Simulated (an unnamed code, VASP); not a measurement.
Given: the input of a run of the unnamed code on ZrO2.

Contents of input.yaml:

```yaml
crystal:
  lattice:
    - [3.5961, 0.0, 0.0]
    - [0.0, 3.5961, 0.0]
    - [0.0, 0.0, 5.177]
  atoms:
    - { symbol: Zr, position: [0.5, 0.5, 0.5] }
    - { symbol: Zr, position: [0.0, 0.0, 0.0] }
    - { symbol: O, position: [0.5, 0.0, 0.797] }
    - { symbol: O, position: [0.5, 0.0, 0.297] }
    - { symbol: O, position: [0.0, 0.5, 0.703] }
    - { symbol: O, position: [0.0, 0.5, 0.203] }
hamiltonian:
  xc: pbe
  pseudopotentials: { kind: paw }
kpoints:
  mp_grid: { grid: [7, 7, 5] }
scf:
  occupations: { method: fermi_dirac, width: 0.05 }
output:
  forces: true
  stress: true
  eigenvalues: true
relax:
  f_tol: 0.01
  max_steps: 40
  cell: { stress_tol: 0.05 }
```

Potentials or basis: unnamed-code PAW.

Run with:

```sh
$ dft run input.yaml --threads 2 --pin off --max-ram 5632MiB --backend cpu --events-out ev --progress --plain --runs-dir out
```

Translate it to VASP 6.6.1. Potentials there: VASP PAW PBE potentials, release 64 (Zr_sv_GW, O_GW).

As run (the cutoff follows the program's own potentials):

The input INCAR:

```
ALGO = Fast
EDIFF = 1E-6
EDIFFG = -0.01
ENCUT = 630
GGA = PE
IBRION = 2
ISIF = 3
ISMEAR = -1
LASPH = True
LCHARG = False
LREAL = False
LWAVE = False
NELM = 60
NSW = 60
PREC = Accurate
SIGMA = 0.05
```

KPOINTS

```
k-points
0
Gamma
  7 7 5
```

The input POSCAR:

```
ZrO2
1.0
    3.5961000000      0.0000000000      0.0000000000
    0.0000000000      3.5961000000      0.0000000000
    0.0000000000      0.0000000000      5.1770000000
Zr O
2 4
Direct
    0.5000000000      0.5000000000      0.5000000000
    0.0000000000      0.0000000000      0.0000000000
    0.5000000000      0.0000000000      0.7970000000
    0.5000000000      0.0000000000      0.2970000000
    0.0000000000      0.5000000000      0.7030000000
    0.0000000000      0.5000000000      0.2030000000
```

Potentials or basis: VASP PAW PBE potentials, release 64 (Zr_sv_GW, O_GW).

Launch:

```bash
$ cat potpaw_PBE.64/Zr_sv_GW/POTCAR potpaw_PBE.64/O_GW/POTCAR > POTCAR
$ mpirun -np 1 vasp_std > vasp.out
```

Both were run:

|  | VASP | unnamed code | unnamed code less VASP |
| --- | --- | --- | --- |
| gap on the k mesh at the Fermi level, each at its own relaxed structure (eV) | 4.05 | 4.05 | -0.001 |
| relaxed volume (Å³/atom) | 11.51 | 11.54 | +0.033 |
| relaxed cell length with the largest relative difference (Å) | 5.274 | 5.282 | +0.0076 |
| energy change over the relaxation (meV/atom) | -6 | -7 | -1.2 |

Caveats: an odd mesh through Γ misses points on the zone boundary, where band edges often lie (VASP); odd divisions of the mesh miss points on the zone boundary, where band edges often lie, so the gap on the mesh can be too wide (unnamed code); the plane-wave basis is chosen anew once the cell has moved, so the energies of steps on either side of that aren't comparable (unnamed code); the pressure holds a Pulay correction of +0.7 GPa for the finite cutoff (unnamed code). Zero-point motion and thermal expansion aren't in these numbers. PBE usually gives volumes a little too large and moduli too small.

Cost of the runs:

- unnamed code: 59 s of wall time on 2 threads of an Intel Xeon at 2.5 GHz (Skylake/Cascade Lake), started by `dft run input.yaml --threads 2 --pin off --max-ram 5632MiB --backend cpu --events-out ev --progress --plain --runs-dir out`.

Each time is that of a single run on a host shared with other jobs, which can slow it. The unnamed code's time covers its whole relaxation, of 8 steps. The unnamed code was a development build. These times show the scale of the cost.
